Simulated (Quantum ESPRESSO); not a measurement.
# CrN (P-6m2) in Quantum ESPRESSO: a series of runs, part 2 of 2

Quantum ESPRESSO 7.5. The steps go on from the part before.

## 3. Energy-loss spectrum, LDA (volume scaled by 0.92)

Input file pw.in:

```
&CONTROL
  calculation = 'scf'
  prefix = 'pwscf'
  outdir = './tmp'
  pseudo_dir = './pseudo'
  tprnfor = .true.
  tstress = .true.
  disk_io = 'low'
/
&SYSTEM
  ibrav = 0
  celldm(1) = 8
  nat = 2
  ntyp = 2
  ecutwfc = 45
  ecutrho = 360
  nbnd = 16
  occupations = 'smearing'
  smearing = 'gaussian'
  degauss = 0.00999582
/
&ELECTRONS
  conv_thr = 4d-10
  electron_maxstep = 120
  mixing_beta = 0.5
/
ATOMIC_SPECIES
Cr    51.9961 cr_lda_v1.5.uspp.F.UPF
N     14.0070 n_lda_v1.2.uspp.F.UPF
CELL_PARAMETERS alat
  0.6138182145225   0.0000000000000   0.0000000000000
 -0.3069091072731   0.5315821670967   0.0000000000000
  0.0000000000000   0.0000000000000   0.5924884829271
ATOMIC_POSITIONS crystal
Cr     0.6666666667    0.3333333333    0.5000000000
N      0.3333333333    0.6666666667    0.0000000000
K_POINTS automatic
9 9 8 0 0 0
```

Input file scf2.in:

```
&CONTROL
  calculation = 'scf'
  prefix = 'pwscf'
  outdir = './tmp'
  pseudo_dir = './pseudo'
  tprnfor = .true.
  tstress = .true.
  disk_io = 'low'
/
&SYSTEM
  ibrav = 0
  celldm(1) = 8
  nat = 2
  ntyp = 2
  ecutwfc = 45
  ecutrho = 360
  nbnd = 16
  occupations = 'smearing'
  smearing = 'gaussian'
  degauss = 0.00999582
/
&ELECTRONS
  conv_thr = 1d-11
  electron_maxstep = 120
  mixing_beta = 0.5
  startingpot = 'file'
  startingwfc = 'file'
/
ATOMIC_SPECIES
Cr    51.9961 cr_lda_v1.5.uspp.F.UPF
N     14.0070 n_lda_v1.2.uspp.F.UPF
CELL_PARAMETERS alat
  0.6138182145225   0.0000000000000   0.0000000000000
 -0.3069091072731   0.5315821670967   0.0000000000000
  0.0000000000000   0.0000000000000   0.5924884829271
ATOMIC_POSITIONS crystal
Cr     0.6666666667    0.3333333333    0.5000000000
N      0.3333333333    0.6666666667    0.0000000000
K_POINTS automatic
9 9 8 0 0 0
```

Input file eels.in:

```
&LR_INPUT
  prefix = 'pwscf'
  outdir = './tmp'
  restart_step = 5000
  restart = .false.
/
&LR_CONTROL
  calculator = 'lanczos'
  approximation = 'TDDFT'
  q1 = 0.311200733
  q2 = 0.311200733
  q3 = 0.311200733
  itermax = 400
/
```

Input file spectrum.in:

```
&LR_INPUT
  prefix = 'pwscf'
  outdir = './tmp'
  eels = .true.
  itermax0 = 400
  itermax = 20000
  extrapolation = 'osc'
  epsil = 0.03
  units = 1
  start = 0
  end = 40
  increment = 0.2
/
```

Input file spectrum_short.in:

```
&LR_INPUT
  prefix = 'pwscf'
  outdir = './tmp'
  eels = .true.
  itermax0 = 266
  itermax = 20000
  extrapolation = 'osc'
  epsil = 0.03
  units = 1
  start = 0
  end = 40
  increment = 0.2
/
```

Potentials or basis: GBRV 1.5 LDA.

Run with:

```console
$ OMP_NUM_THREADS=1 pw.x -in pw.in > pw.out
$ OMP_NUM_THREADS=1 pw.x -in scf2.in > scf2.out
$ OMP_NUM_THREADS=1 turbo_eels.x -in eels.in > eels.out
$ OMP_NUM_THREADS=1 turbo_spectrum.x -in spectrum.in > spectrum.out
$ OMP_NUM_THREADS=1 turbo_spectrum.x -in spectrum_short.in > spectrum_short.out
```

pw.out:

```text
This program is part of the open-source Quantum ESPRESSO suite
     for quantum simulation of materials; please cite
[... 9 lines left out ...]
     --------------------
     sticks:   dense  smooth     PW     G-vecs:    dense   smooth      PW
     Sum         595     301     97                11519     4065     767

     Using Slab Decomposition

     bravais-lattice index     =            0
     lattice parameter (alat)  =       8.0000  a.u.
     unit-cell volume          =      98.9829 (a.u.)^3
     number of atoms/cell      =            2
     number of atomic types    =            2
     number of electrons       =        19.00
     number of Kohn-Sham states=           16
     kinetic-energy cutoff     =      45.0000  Ry
     charge density cutoff     =     360.0000  Ry
     scf convergence threshold =      4.0E-10
     mixing beta               =       0.5000
     number of iterations used =            8  plain     mixing
[... 221 lines left out ...]

   -50.6927 -22.2930 -22.0002 -22.0002   2.1033  16.3266  16.3266  16.7992
    18.7135  21.7882  21.7882  24.0515  24.0515  28.2954  37.5293  40.0915
[... 293 lines left out ...]
   -50.4771 -22.8008 -22.4058 -22.3495   5.7038  12.0514  13.4125  16.4080
    19.7413  22.6157  23.5230  24.6548  26.3402  30.1310  34.3230  37.0238

     the Fermi energy is    21.4314 ev

!    total energy              =    -195.75624399 Ry
     estimated scf accuracy    <          3.1E-10 Ry
     smearing contrib. (-TS)   =      -0.00113444 Ry
     internal energy E=F+TS    =    -195.75510954 Ry

     The total energy is F=E-TS. E is the sum of the following terms:
     one-electron contribution =     -47.64295310 Ry
     hartree contribution      =      37.69444875 Ry
     xc contribution           =     -27.77491249 Ry
     ewald contribution        =    -158.03169270 Ry

     convergence has been achieved in  10 iterations

     negative rho (up, down):  8.696E-04 0.000E+00

     Forces acting on atoms (cartesian axes, Ry/au):

     atom    1 type  1   force =     0.00000000    0.00000000    0.00000000
     atom    2 type  2   force =    -0.00000000   -0.00000000    0.00000000

     Total force =     0.000000     Total SCF correction =     0.000000

     Computing stress (Cartesian axis) and pressure

     negative rho (up, down):  8.696E-04 0.000E+00
          total   stress  (Ry/bohr**3)                   (kbar)     P=      196.97
   0.00117660   0.00000000   0.00000000          173.08        0.00        0.00
   0.00000000   0.00117660   0.00000000            0.00      173.08        0.00
   0.00000000   0.00000000   0.00166373            0.00        0.00      244.74

=------------------------------------------------------------------------------=
   JOB DONE.
=------------------------------------------------------------------------------=
```

scf2.out:

```text
This program is part of the open-source Quantum ESPRESSO suite
     for quantum simulation of materials; please cite
[... 9 lines left out ...]
     --------------------
     sticks:   dense  smooth     PW     G-vecs:    dense   smooth      PW
     Sum         595     301     97                11519     4065     767
[... 504 lines left out ...]
   0.00117676   0.00000000   0.00000000          173.11        0.00        0.00
   0.00000000   0.00117676   0.00000000            0.00      173.11        0.00
   0.00000000   0.00000000   0.00166378            0.00        0.00      244.75

=------------------------------------------------------------------------------=
   JOB DONE.
=------------------------------------------------------------------------------=
```

eels.out:

```text
This program is part of the open-source Quantum ESPRESSO suite
     for quantum simulation of materials; please cite
         "P. Giannozzi et al., J. Phys.:Condens. Matter 21 395502 (2009);
         "P. Giannozzi et al., J. Phys.:Condens. Matter 29 465901 (2017);
         "P. Giannozzi et al., J. Chem. Phys. 152 154105 (2020);
     in publications or presentations arising from this work. More details at

[... 339 lines left out ...]
     gamma(00000400)= 24.348416
     z1=       1 -0.402755352884194E-02  0.403923596870204E-12
     End of Lanczos iterations

     Finished linear response calculation...

     US routines

     EELS routines

=------------------------------------------------------------------------------=
   JOB DONE.
=------------------------------------------------------------------------------=
```

Results:

| Item | Value |
| --- | --- |
| Free energy | -2663.3994 eV |
| Pressure | 19.7 GPa |
| Band gap on the k mesh | none (metal or under the smearing width) |
| Peak of the energy-loss function | 31.4 eV |

Energy-loss function at q = [0.46188, 0.46188, 0.46188] (Å⁻¹, cartesian):
```tsv
energy (eV)	loss
0.0	0.000
1.8	0.007
3.4	0.037
5.2	0.076
7.0	0.127
8.6	0.152
10.4	0.188
12.2	0.398
13.8	0.634
15.6	0.435
17.4	0.407
19.0	0.403
20.8	0.377
22.4	0.425
24.2	0.587
26.0	0.864
27.6	1.116
29.4	1.169
31.2	1.184
32.8	1.149
34.6	1.118
36.4	1.173
38.0	0.995
39.8	0.720
```

Caveat: the run has no spin polarisation. Spin polarisation is off, so any magnetic state and its effect on volume and gap are missing.
